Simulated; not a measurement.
Settings compared: Ga2Os

Input:

```yaml
crystal:
  lattice:
    - [0.0, 2.34665291, 4.33041625]
    - [4.08040365, 0.0, 4.33041625]
    - [4.08040365, 2.34665291, 0.0]
  atoms:
    - { symbol: Os, position: [0.0, 0.0, 0.0] }
    - { symbol: Os, position: [0.25, 0.25, 0.25] }
    - { symbol: Ga, position: [0.67, 0.33, 0.33] }
    - { symbol: Ga, position: [0.33, 0.67, 0.67] }
    - { symbol: Ga, position: [0.58, 0.92, 0.92] }
    - { symbol: Ga, position: [0.92, 0.58, 0.58] }
  symmetry: { tolerance: 0.0003 }
kpoints:
  mp_grid: { grid: [5, 5, 5], shift: [0, 0, 0] }
magnetization:
  spin_polarized: false
scf:
  occupations: { method: methfessel_paxton, width: 0.0848 }
hamiltonian:
  pseudopotentials: { kind: paw }
  xc: pbe
basis:
  ecutwfc: 420
output:
  forces: true
  stress: true
  eigenvalues: true
```

Run with:

```bash
dft run input.yaml --threads 1 --pin off --max-ram 2560MiB --backend cpu --events-out ev --progress --plain --runs-dir out
```

Origin of the cell: a database entry, scaled a little.

Output of this run (shortened):

```
SCF iter   1: F=—  HF=-37901.888599 eV  Δρ=2.94e-3  dr2=2.33e-3  defer=3
SCF iter   2: F=—  HF=-37901.890817 eV  S|Δr|=    0.00e0  Δρ=1.72e-3  dr2=7.64e-4  defer=8
SCF iter   3: F=—  HF=-37901.891632 eV  S|Δr|=    0.00e0  Δρ=3.10e-4  dr2=3.89e-5
SCF iter   4: F=—  HF=-37901.891593 eV  S|Δr|=    0.00e0  Δρ=8.98e-5  dr2=2.75e-6
SCF iter   5: F=—  HF=-37901.891593 eV  S|Δr|=    0.00e0  Δρ=2.61e-5  dr2=2.04e-7
SCF iter   6: F=-37901.891594 eV  HF=-37901.891594 eV  S|Δr|=    0.00e0  Δρ=3.45e-6  dr2=5.50e-9
SCF 1 converged in 6 iterations: F = -37901.891594 eV  dr2 = 5.50e-9
SCF converged after 6 iterations
Stability not checked: this state was not tested for a lower state beside it, because cold or Methfessel-Paxton smearing, or corrected tetrahedra, fill the levels in a way that the test cannot read (fill_not_monotonic; […]
Free energy (F): -37901.891594 eV
Harris-Foulkes:  -37901.891594 eV  (|F-HF|=1.02e-10)
Internal energy: -37901.891594 eV  (E = F + TS)
E sigma→0 (E₀):  -37901.891594 eV
Fermi energy:    18.413013 eV
--- Per-component energies (eV) ---
  E_band       = -78.912920
  E_kinetic    = 1605.046791
  E_local      = -7864.819545  (includes V_loc(G=0)·N_el)
  E_nonlocal   = 1694.691996
  E_hartree    = 3680.346655
  E_xc         = -816.820660
  E_vxc        = -809.734313  (∫ρ·V_xc dr)
  E_paw        = -25979.787583  (= ΣΔE_a)
  E_vpaw       = -2064.789516  (= ΣTr[D̂ρ^β])
  E_aug_tail   = -0.000607  (compensation charges beyond the density's cutoff)
  E_ewald      = -10220.548640
  E_smearing   = 0.000000  (= −TS)
  Σ components = -37901.891594   (vs F -37901.891594, Δ=0.00e0)
--- Forces (eV/Å), atoms counted from 1 ---
  atom   1  Os     0.000000     0.000000     0.000000
  atom   2  Os     0.000000     0.000000     0.000000
  atom   3  Ga     0.260780     0.000000     0.000000
  atom   4  Ga    -0.260780     0.000000     0.000000
  atom   5  Ga    -0.260780     0.000000     0.000000
  atom   6  Ga     0.260780     0.000000     0.000000
  max |Σ_I F_I| component: 0.00e0 eV/Å
--- Stress (GPa, compression-positive) ---
       10.055973       0.000000       0.000000
        0.000000      11.117072       0.000000
        0.000000       0.000000      11.407267
  P = ⅓ Tr σ = 10.8601 GPa (108.601 kbar)
```

The same input was run again with these changes:

1. `kpoints.mp_grid.grid` [5, 5, 5] → [2, 2, 2]; `scf.occupations.width` 0.0848 → 0.3
2. `scf.eigensolver.kind` default → davidson
3. `scf.eigensolver.kind` default → davidson; `scf.convergence.dr2_threshold` default → 1.0e-05
4. `magnetization` { spin_polarized: false } → { spin_polarized: true, spin_orbit: true }; `hamiltonian.pseudopotentials` { kind: paw } → { kind: nc }; `scf.max_iter` default → 75; typed moments: none

```json
{"run": "base", "end": "converged", "SCF iterations": "6", "P (GPa)": "10.86", "max force component (eV/Å)": "0.261", "gap on mesh (eV)": "0.73", "moment (μB)": "–", "ΔE(σ→0) (meV/atom)": "0"}
{"run": "1", "end": "converged", "SCF iterations": "6", "P (GPa)": "11.52", "max force component (eV/Å)": "0.246", "gap on mesh (eV)": "–", "moment (μB)": "–", "ΔE(σ→0) (meV/atom)": "-5.05"}
{"run": "2", "end": "converged", "SCF iterations": "6", "P (GPa)": "10.86", "max force component (eV/Å)": "0.261", "gap on mesh (eV)": "0.73", "moment (μB)": "–", "ΔE(σ→0) (meV/atom)": "0.00"}
{"run": "3", "end": "converged", "SCF iterations": "4", "P (GPa)": "10.86", "max force component (eV/Å)": "0.261", "gap on mesh (eV)": "0.73", "moment (μB)": "–", "ΔE(σ→0) (meV/atom)": "0.00"}
{"run": "4", "end": "input refused", "SCF iterations": "0", "P (GPa)": "–", "max force component (eV/Å)": "–", "gap on mesh (eV)": "–", "moment (μB)": "–", "ΔE(σ→0) (meV/atom)": "–"}
```

Energies are compared only where functional, datasets, charge and starting cell are the same.

Not properties of the system: run 1 (too coarse or loose: `kpoints.mp_grid.grid` = [2, 2, 2], `scf.occupations.width` = 0.3).

Caveats of the base run: no spin-orbit coupling, though heavy elements are present.

Run 1: no moments, though an odd count or open d shells may carry them; the k mesh is coarse if the cell is a metal; wide smearing.
Run 3: the SCF threshold is loose for forces.

The base run took 6.8 s on 1 thread of Arm Neoverse V1 (shared host), peak memory 0.4 GiB, from the program's own first density.
